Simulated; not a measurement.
LiO:

```
CELL_PARAMETERS angstrom
2.67161 0.00000 0.00000
0.00000 2.67161 0.00000
0.00000 0.00000 2.13188
ATOMIC_POSITIONS crystal
O 0.50000 0.50000 0.50000
Li 0.00000 0.00000 0.00000
```

The cell comes from a database or a generator and needn't be the stable form of this composition.

Base run:

* Program: an electronic-structure code
* Functional: PBE
* Potentials or basis: built-in PAW
* Cutoff: 420 eV (not typed: the program's choice for these potentials)
* k mesh: 10 × 10 × 12
* Occupations: fermi-dirac, width 0.05 eV
* Spin: no spin polarisation

Its results: band gap on the k mesh none (metal or under the smearing width); pressure -1.4 GPa.

Task: The run is repeated on the same cell with these changes: functional from PBE to PBEsol. What comes out?

Result: Band gap on the k mesh none (metal or under the smearing width); pressure -5.6 GPa.

PBEsol binds more tightly than PBE, so the same cell stands under less pressure.

Caveats: an odd number of electrons without spin polarisation forces a metal; a magnetic or distorted state may lie lower; the PAW data sets come from PBE, with cores solved anew for the run's functional, which leaves a small shift of forces and pressure (some runs).

Wall time of the runs with 2 atoms in the input: PBEsol band structure, 0.76 s; PBE band structure, 0.85 s. They ran on 2 threads of Intel Xeon 6975P-C (Granite Rapids). The times give a sense of scale, and aren't a controlled comparison. The hosts were shared with other jobs. The program was a development build.
